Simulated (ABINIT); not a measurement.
Crystal: HfPd.

```
Hf Pd
1.0
     3.30558    0.00000    0.00000
     0.00000    3.30558    0.00000
     0.00000    0.00000    3.30558
Hf Pd
1 1
Direct
  0.00000 0.00000 0.00000
  0.50000 0.50000 0.50000
```

The cell comes from a database or a generator and needn't be the stable form of this composition.

Base run:

* Program: ABINIT 10.8.3 (patched build)
* Functional: RPBE
* Potentials or basis: JTH PAW PBE v2.0
* Cutoff: 599 eV
* k mesh: 8 × 8 × 8
* Occupations: fermi-dirac, width 0.05 eV
* Spin: no spin polarisation

Its results: band gap on the k mesh none (metal or under the smearing width); pressure 6.5 GPa.

Problem. The run is repeated on the same cell with these changes: functional from RPBE to PBEsol. What comes out?

Solution. Band gap on the k mesh none (metal or under the smearing width); pressure -3.3 GPa.

PBEsol binds more tightly than RPBE, so the same cell stands under less pressure.

Caveats: the PAW data sets were made with another functional, which shifts forces and pressure a little; spin-orbit coupling is left out, which moves the levels of the heavy elements.

Wall times with 2 atoms in the input: RPBE band structure, 1.9 min; PBEsol band structure, 2 min. They ran on one thread of Arm Neoverse V1. Launch command: `abinit run.abi > log 2>&1`. This isn't a like-for-like benchmark. The hosts were shared with other jobs, which can slow a run.
